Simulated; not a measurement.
Fe: equation of state with Slater exchange only

Crystal: Fe.

```
Fe
1.0
    -1.44300    1.44300    1.44300
     1.44300   -1.44300    1.44300
     1.44300    1.44300   -1.44300
Fe
1
Direct
  0.00000 0.00000 0.00000
```

```json
{
 "Program": "unnamed code",
 "Task": "equation of state",
 "Functional": "Slater exchange only",
 "Potentials or basis": "all-electron LAPW, point nuclei",
 "Basis error allowed": "0.002 eV/atom",
 "k mesh": "10 × 10 × 10",
 "Occupations": "fermi-dirac, width 0.05 eV",
 "Spin": "non-collinear spin, random start, spin-orbit coupling",
 "Starting moments": "[[2.718, -1.834, -0.069]] μB"
}
```

The equilibrium volume is 10.88 Å³/atom (rough: see the caveat). The bulk modulus is 150 GPa (rough).

Energy against volume, from the lowest point:
| volume (Å³/atom) | energy (meV/atom) |
| --- | --- |
| 11.298 | 0.00 |
| 11.538 | 7.94 |
| 11.778 | 19.74 |
| 12.019 | 34.27 |
| 12.259 | 48.70 |
| 12.499 | 63.72 |
| 12.740 | 82.11 |

All runs of the series together: 27 min on 2 threads of Intel(R) Xeon(R) Platinum 8259CL CPU @ 2.50GHz (Skylake/Cascade Lake), with other jobs on the host.

Caveat: the fit is doubtful: noisy points or a state that changes with volume; the minimum lies near or beyond the end of the volumes run.
